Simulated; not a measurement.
# B2W (P6/mmm): further runs

One crystal, B2W, is run at these levels: LDA; tasks: band structure, single point, equation of state.

Program: an electronic-structure code. These are calculated values, not measurements. Logs are shortened: lines on timing, memory, paths and dates and some standing lists are left out, and cuts for length are marked.

## (1) Starting point

It takes space group P6/mmm (No. 191, hexagonal). The conventional cell has a = 3.020 Å, b = 3.020 Å, c = 3.050 Å, α = 90.00°, β = 90.00°, γ = 120.00°. W (site symmetry 6/mmm) is surrounded by 12 B at 2.32 Å. Around B (site symmetry -6m2) lie 3 B at 1.74 Å.

## (2) Band structure, LDA

Input file input.yaml:

```yaml
crystal:
  lattice:
    - [3.02, 0.0, 0.0]
    - [-1.51, 2.6153967194, 0.0]
    - [0.0, 0.0, 3.05]
  atoms:
    - { symbol: W, position: [0.0, 0.0, 0.0] }
    - { symbol: B, position: [0.6666666667, 0.3333333333, 0.5] }
    - { symbol: B, position: [0.3333333333, 0.6666666667, 0.5] }
hamiltonian:
  xc: lda
  pseudopotentials: { kind: paw }
kpoints:
  mp_grid: { grid: [10, 10, 9] }
  band_path:
    path:
      - [[0.0, 0.0, 0.0], [0.5, 0.0, 0.0], [0.3333333333, 0.3333333333, 0.0], [0.0, 0.0, 0.0], [0.0, 0.0, 0.5], [0.5, 0.0, 0.5], [0.3333333333, 0.3333333333, 0.5], [0.0, 0.0, 0.5]]
      - [[0.5, 0.0, 0.5], [0.5, 0.0, 0.0]]
      - [[0.3333333333, 0.3333333333, 0.0], [0.3333333333, 0.3333333333, 0.5]]
    npoints: 14
scf:
  occupations: { method: fermi_dirac, width: 0.05 }
  n_extra_bands: 7
output:
  forces: true
  stress: true
  eigenvalues: true
  fatbands: true
```

Potentials or basis: built-in PAW.

Command:

```bash
> dft run input.yaml --threads 2 --pin off --max-ram 5632MiB --backend cpu --events-out ev --progress --plain --runs-dir out
```

Output:

```text
Warning: RAYON_NUM_THREADS=2 ignored (pool sized by the plan → 2); use --threads N
scf.n_extra_bands = 7 over 10 filled bands (N_el = 20.0): the run solves 17 bands
Engine: dft, aarch64-unknown-linux-gnu
Pseudopotentials: kind: paw
Pseudopotential: W, paw, valence charge 14, recommended cutoff 420 eV (normal), W.paw
Pseudopotential: B, paw, valence charge 3, recommended cutoff 420 eV (normal), B.paw
Functional definition: SPW92
  exchange = slater_x
  correlation = pw_c
Crystal: 3 atoms, lattice volume = 24.090 Å³
Basis set: ecut = 420 eV, 467 PW (Γ)
Bands: 17, of which v1, the nominal top of the filled ones, is band 10 counted from 1 (9 counted from 0)
Symmetry: 24 space group operations
Space group: P6/mmm (ITA 191), of the structure as read, at distance tolerance 2.9e-5 Å
k-points: 70 of 900
Non-local potential: W, projectors of the file, l = 0: 3, l = 1: 2, l = 2: 2, l = 3: 1
Non-local potential: B, projectors of the file, l = 0: 2, l = 1: 2, l = 2: 1
PAW form: soft (Blöchl's): semilocal exchange-correlation on the pseudo side does not see the compensation charge
PAW frozen core: W, regenerated for the run's functional, and the local potential with it (the file was generated under x = pbe(κ = 0.804, μ = 0.2195149727645171), c = pbe(β = 0.06672455060314922))
PAW frozen core: B, regenerated for the run's functional, and the local potential with it (the file was generated under x = pbe(κ = 0.804, μ = 0.2195149727645171), c = pbe(β = 0.06672455060314922))
PAW one-centre angular grid: W, 590 points (default); XC on 64 Gauss nodes
PAW one-centre angular grid: B, 110 points (default); XC on 64 Gauss nodes
Initial density: superposition of atomic densities (neutral atoms: chi_scale 0, normalization atom), corrected by the library's trained network
Initial wavefunctions: pseudopotential atomic-orbital guess
Functional: x = slater, c = lda
SCF iter   1: F=—  HF=-10429.649408 eV  |F-HF|=—  |Δ(HF+E_count)|=         —  Δρ=5.54e-3  dr2=5.49e-3  ethr=1.77e-3  ⟨swp⟩=5.7  Hψ=6196  notcnv=0  defer=37
preconditioner: auto → none  [metal: Δε(μ)=0.063 eV  Ē_g=12.888 eV  σ=0.050 eV  W_gap=0.31  n_scr=8 (ndim 8)  ℏωp=26.2 eV  f_vac=0.000  D(μ)=1.14/eV (n_scr^D=8)  sad-step TF]
SCF iter   2: F=—  HF=-10429.648751 eV  |F-HF|=—  |Δ(HF+E_count)|=   6.57e-4  Δρ=3.58e-3  dr2=2.95e-3  ethr=2.74e-5  ⟨swp⟩=1.2  Hψ=1803  notcnv=0  defer=49
SCF iter   3: F=—  HF=-10429.648009 eV  |F-HF|=—  |Δ(HF+E_count)|=   7.42e-4  Δρ=4.02e-4  dr2=3.11e-5  ethr=1.47e-5  ⟨swp⟩=2.5  Hψ=1558  notcnv=0  defer=49
SCF iter   4: F=—  HF=-10429.648003 eV  |F-HF|=—  |Δ(HF+E_count)|=   5.39e-6  Δρ=6.96e-5  dr2=1.34e-6  ethr=1.55e-7  ⟨swp⟩=2.4  Hψ=1693  notcnv=0  defer=49
iter 5 did not close the SCF: its close was put off for the readings that it lacked (scf_convergence_deferred on its scf_iter line)
SCF iter   5: F=-10429.648003 eV  HF=-10429.648003 eV  |F-HF|=7.79e-9  |Δ(HF+E_count)|=   4.47e-7  Δρ=1.29e-5  dr2=2.15e-8  ethr=6.72e-9  ⟨swp⟩=2.3  Hψ=1691  notcnv=0  defer=49
SCF iter   6: F=-10429.648003 eV  HF=-10429.648003 eV  |F-HF|=1.42e-9  |Δ(HF+E_count)|=  3.37e-10  Δρ=3.33e-6  dr2=2.19e-9  ethr=1.08e-10  ⟨swp⟩=5.5  Hψ=5063  notcnv=0
SCF 1 converged in 6 iterations: F = -10429.648003 eV  dr2 = 2.19e-9
NSCF: frozen V_eff on 129 k-points
SCF converged after 6 iterations
Free energy (F): -10429.648003 eV
Harris-Foulkes:  -10429.648003 eV  (|F-HF|=1.42e-9)
Internal energy: -10429.638693 eV  (E = F + TS)
E sigma→0 (E₀):  -10429.643348 eV
Entropy (-TS):   -0.009310 eV (-3.103 meV/atom)
Fermi energy:    22.574877 eV
--- Per-component energies (eV) ---
  E_band       = -21.331604
  E_kinetic    = 567.095814
  E_local      = -636.912816  (includes V_loc(G=0)·N_el)
  E_nonlocal   = 30.034868
  E_hartree    = 239.799651
  E_xc         = -335.239783
  E_vxc        = -323.081797  (∫ρ·V_xc dr)
  E_paw        = -8456.082840  (= ΣΔE_a)
  E_vpaw       = -138.068080  (= ΣTr[D̂ρ^β])
  E_aug_tail   = -0.000071  (compensation charges beyond the density's cutoff)
  E_ewald      = -1838.708337
  E_core_change = 0.374822  (= ΣΔE_core)
  E_smearing   = -0.009310  (= −TS)
  E_closure    = 0.000000  (closes the sum)
  Σ components = -10429.648003   (vs F -10429.648003, Δ=0.00e0)
--- Forces (eV/Å), atoms counted from 1 ---
  atom   1  W     -0.00000000    -0.00000000     0.00000000
  atom   2  B     -0.00000000     0.00000000     0.00000000
  atom   3  B      0.00000000    -0.00000000    -0.00000000
  max |Σ_I F_I| component: 9.25e-17 eV/Å
--- Stress (GPa, compression-positive) ---
       17.071583      -0.000000      -0.000000
       -0.000000      17.071583      -0.000000
       -0.000000      -0.000000      32.728314
  P = ⅓ Tr σ = 22.2905 GPa (222.905 kbar)
--- Band table (eV; the first three rows and the last of 70) ---
  k-point 0: bands = ["-52.4972", "-16.8659", "-16.5967", "-16.5967", "5.9561", "16.2945", "16.2945", "16.3966", "18.8763", "22.9383", "22.9383", "25.8867", "25.8867", "26.0824", "26.0824", "26.4338", "30.1068"]
  k-point 1: bands = ["-52.4951", "-16.9182", "-16.5921", "-16.5921", "6.2134", "15.8171", "16.4705", "16.4705", "19.3254", "21.9325", "21.9325", "25.2900", "25.2900", "26.3621", "27.4727", "27.4727", "30.1553"]
  k-point 2: bands = ["-52.4900", "-17.0487", "-16.5802", "-16.5802", "6.9419", "14.5098", "16.9946", "16.9946", "20.4089", "20.5224", "20.5224", "23.8616", "23.8616", "26.1903", "29.9955", "29.9955", "30.2670"]
  k-point 69: bands = ["-52.4395", "-17.1475", "-17.0148", "-16.9036", "10.3977", "11.3279", "15.0431", "16.2976", "16.4399", "24.3010", "26.3293", "26.5022", "26.9765", "28.2022", "28.2853", "31.3128", "32.0152"]
```

It took 2.2 s on 2 threads of Arm Neoverse V1, shared host; peak memory 0.29 GiB.

What came out:

```
Free energy            : -10429.6480 eV
Pressure               : 22.3 GPa
Band gap on the k mesh : none (metal or under the smearing width)
```

Stress tensor (GPa, compression positive):
```
17.07  0.00  0.00
 0.00 17.07  0.00
 0.00  0.00 32.73
```

Levels at the corners of the path, in eV from the Fermi level:
```tsv
point	band 7	band 8	band 9	band 10	band 11	band 12	band 13	band 14
Γ	-6.28	-6.18	-3.70	0.36	0.36	3.31	3.31	3.51
M	-6.42	-6.38	-5.49	-0.65	1.41	1.50	2.28	5.82
K	-10.62	-4.89	-4.89	-0.98	-0.98	-0.54	7.70	7.70
Γ	-6.28	-6.18	-3.70	0.36	0.36	3.31	3.31	3.51
A	-3.70	-3.70	-2.97	-2.97	-2.70	-2.70	0.75	3.31
L	-8.16	-8.01	-5.02	2.04	2.09	3.34	5.15	5.41
H	-7.38	-6.16	-6.16	1.76	3.56	4.92	4.92	5.03
A	-3.70	-3.70	-2.97	-2.97	-2.70	-2.70	0.75	3.31
L	-8.16	-8.01	-5.02	2.04	2.09	3.34	5.15	5.41
M	-6.42	-6.38	-5.49	-0.65	1.41	1.50	2.28	5.82
K	-10.62	-4.89	-4.89	-0.98	-0.98	-0.54	7.70	7.70
H	-7.38	-6.16	-6.16	1.76	3.56	4.92	4.92	5.03
```

Caveat: spin-orbit coupling is left out, which moves the levels of the heavy elements; the PAW data sets come from PBE, with cores solved anew for the run's functional, which leaves a small shift of forces and pressure.

## (3) Single point, LDA, 7.55 Å³/atom (volume scaled by 0.94)

Input file input.yaml:

```yaml
crystal:
  lattice:
    - [2.9583500483, 0.0, 0.0]
    - [-1.4791750242, 2.5620062951, 0.0]
    - [0.0, 0.0, 2.9877376316]
  atoms:
    - { symbol: W, position: [0.0, 0.0, 0.0] }
    - { symbol: B, position: [0.6666666667, 0.3333333333, 0.5] }
    - { symbol: B, position: [0.3333333333, 0.6666666667, 0.5] }
hamiltonian:
  xc: lda
  pseudopotentials: { kind: paw }
kpoints:
  mp_grid: { grid: [10, 10, 9] }
scf:
  occupations: { method: fermi_dirac, width: 0.05 }
output:
  forces: true
  stress: true
  eigenvalues: true
```

Potentials or basis: built-in PAW.

Command:

```bash
> dft run input.yaml --threads 2 --pin off --max-ram 5632MiB --backend cpu --events-out ev --progress --plain --runs-dir out
```

It took 0.91 s on 2 threads of Arm Neoverse V1, shared host; peak memory 0.29 GiB.

Results (log left out):

- Free energy: -10429.3129 eV
- Pressure: 53.5 GPa
- Band gap on the k mesh: none (metal or under the smearing width)

Caveat: the PAW data sets come from PBE, with cores solved anew for the run's functional, which leaves a small shift of forces and pressure.

## (4) Single point, LDA, 7.71 Å³/atom (volume scaled by 0.96)

Edit input.yaml of step 3 so:

```diff
@@ -2,5 +2,5 @@
   lattice:
-    - [2.9583500483, 0.0, 0.0]
-    - [-1.4791750242, 2.5620062951, 0.0]
-    - [0.0, 0.0, 2.9877376316]
+    - [2.9791841858, 0.0, 0.0]
+    - [-1.4895920929, 2.5800491874, 0.0]
+    - [0.0, 0.0, 3.0087787307]
   atoms:
```

Command:

```bash
> dft run input.yaml --threads 2 --pin off --max-ram 5632MiB --backend cpu --events-out ev --progress --plain --runs-dir out
```

Wall time 0.95 s (2 threads of Arm Neoverse V1, shared host); peak memory 0.29 GiB.

The run converged. Its results:

```yaml
Free_energy: -10429.4563 eV
Pressure: 42.1 GPa
Band_gap_on_the_k_mesh: none (metal or under the smearing width)
```

Caveat: the PAW data sets come from PBE, with cores solved anew for the run's functional, which leaves a small shift of forces and pressure.

## (5) Single point, LDA, 7.87 Å³/atom (volume scaled by 0.98)

Edit input.yaml of step 4 so:

```diff
@@ -2,5 +2,5 @@
   lattice:
-    - [2.9791841858, 0.0, 0.0]
-    - [-1.4895920929, 2.5800491874, 0.0]
-    - [0.0, 0.0, 3.0087787307]
+    - [2.9997309329, 0.0, 0.0]
+    - [-1.4998654665, 2.5978431924, 0.0]
+    - [0.0, 0.0, 3.0295295846]
   atoms:
```

Command:

```bash
> dft run input.yaml --threads 2 --pin off --max-ram 5632MiB --backend cpu --events-out ev --progress --plain --runs-dir out
```

It took 0.97 s on 2 threads of Arm Neoverse V1, shared host; peak memory 0.29 GiB.

The run converged. Its results:

```yaml
Free_energy: -10429.5670 eV
Pressure: 31.7 GPa
Band_gap_on_the_k_mesh: none (metal or under the smearing width)
```

Caveat: the PAW data sets come from PBE, with cores solved anew for the run's functional, which leaves a small shift of forces and pressure.

## (6) Single point, LDA, 8.03 Å³/atom

Edit input.yaml of step 5 so:

```diff
@@ -2,5 +2,5 @@
   lattice:
-    - [2.9997309329, 0.0, 0.0]
-    - [-1.4998654665, 2.5978431924, 0.0]
-    - [0.0, 0.0, 3.0295295846]
+    - [3.02, 0.0, 0.0]
+    - [-1.51, 2.6153967194, 0.0]
+    - [0.0, 0.0, 3.05]
   atoms:
```

Potentials or basis: built-in PAW.

Command:

```bash
> dft run input.yaml --threads 2 --pin off --max-ram 5632MiB --backend cpu --events-out ev --progress --plain --runs-dir out
```

Run time: 1 s. Hardware: 2 threads of Arm Neoverse V1, shared host; peak memory 0.29 GiB.

It converged, with:

- Free energy: -10429.6480 eV
- Pressure: 22.3 GPa
- Band gap on the k mesh: none (metal or under the smearing width)

Caveat: the PAW data sets come from PBE, with cores solved anew for the run's functional, which leaves a small shift of forces and pressure.

## (7) Single point, LDA, 8.19 Å³/atom (volume scaled by 1.02)

Edit input.yaml of step 6 so:

```diff
@@ -2,5 +2,5 @@
   lattice:
-    - [3.02, 0.0, 0.0]
-    - [-1.51, 2.6153967194, 0.0]
-    - [0.0, 0.0, 3.05]
+    - [3.0400005829, 0.0, 0.0]
+    - [-1.5200002914, 2.6327177323, 0.0]
+    - [0.0, 0.0, 3.0701992642]
   atoms:
@@ -20 +20,5 @@
   eigenvalues: true
+  write_density: true
+  write_potential: true
+  elf: true
+  volumetric_format: npy
```

Command:

```bash
> dft run input.yaml --threads 2 --pin off --max-ram 5632MiB --backend cpu --events-out ev --progress --plain --runs-dir out
```

Run time: 1.3 s. Hardware: 2 threads of Arm Neoverse V1, shared host; peak memory 0.29 GiB.

Results (log left out):

| Quantity | Value |
| --- | --- |
| Free energy | -10429.7020 eV |
| Pressure | 13.7 GPa |
| Band gap on the k mesh | none (metal or under the smearing width) |

Caveat: the PAW data sets come from PBE, with cores solved anew for the run's functional, which leaves a small shift of forces and pressure.

## (8) Single point, LDA, 8.35 Å³/atom (volume scaled by 1.04)

Edit input.yaml of step 7 so:

```diff
@@ -2,5 +2,5 @@
   lattice:
-    - [3.0400005829, 0.0, 0.0]
-    - [-1.5200002914, 2.6327177323, 0.0]
-    - [0.0, 0.0, 3.0701992642]
+    - [3.0597413995, 0.0, 0.0]
+    - [-1.5298706998, 2.649813781, 0.0]
+    - [0.0, 0.0, 3.0901361817]
   atoms:
@@ -20,5 +20 @@
   eigenvalues: true
-  write_density: true
-  write_potential: true
-  elf: true
-  volumetric_format: npy
```

Command:

```bash
> dft run input.yaml --threads 2 --pin off --max-ram 5632MiB --backend cpu --events-out ev --progress --plain --runs-dir out
```

Run time: 1 s. Hardware: 2 threads of Arm Neoverse V1, shared host; peak memory 0.29 GiB.

Results (log left out):

```
Free energy            : -10429.7314 eV
Pressure               : 6.0 GPa
Band gap on the k mesh : none (metal or under the smearing width)
```

Caveat: the PAW data sets come from PBE, with cores solved anew for the run's functional, which leaves a small shift of forces and pressure.

## (9) Single point, LDA, 8.51 Å³/atom (volume scaled by 1.06)

Edit input.yaml of step 8 so:

```diff
@@ -2,5 +2,5 @@
   lattice:
-    - [3.0597413995, 0.0, 0.0]
-    - [-1.5298706998, 2.649813781, 0.0]
-    - [0.0, 0.0, 3.0901361817]
+    - [3.0792307237, 0.0, 0.0]
+    - [-1.5396153619, 2.6666920308, 0.0]
+    - [0.0, 0.0, 3.1098191084]
   atoms:
```

Potentials or basis: built-in PAW.

Command:

```bash
> dft run input.yaml --threads 2 --pin off --max-ram 5632MiB --backend cpu --events-out ev --progress --plain --runs-dir out
```

It took 1 s on 2 threads of Arm Neoverse V1, shared host; peak memory 0.29 GiB.

Results (log left out):

- Free energy: -10429.7387 eV
- Pressure: -1.1 GPa
- Band gap on the k mesh: none (metal or under the smearing width)

Caveat: the PAW data sets come from PBE, with cores solved anew for the run's functional, which leaves a small shift of forces and pressure.

## (10) Equation of state, LDA

This step only gathers the single runs of the series.

What came out:

| Quantity | Value |
| --- | --- |
| Equilibrium volume | 8.49 Å³/atom (rough: see the caveat) |
| Bulk modulus at fixed shape and positions | 361 GPa (rough) |

Energy against volume, from the lowest point:
| volume (Å³/atom) | energy (meV/atom) |
| --- | --- |
| 7.548 | 141.93 |
| 7.709 | 94.11 |
| 7.870 | 57.21 |
| 8.030 | 30.22 |
| 8.191 | 12.23 |
| 8.351 | 2.41 |
| 8.512 | 0.00 |

Caveat: the minimum lies near or beyond the end of the volumes run; the cell was scaled at fixed shape and fractional positions, which overstates the stiffness of a crystal with free parameters, most of all of layers and chains. Spin-orbit coupling is left out, which matters for the levels of W.
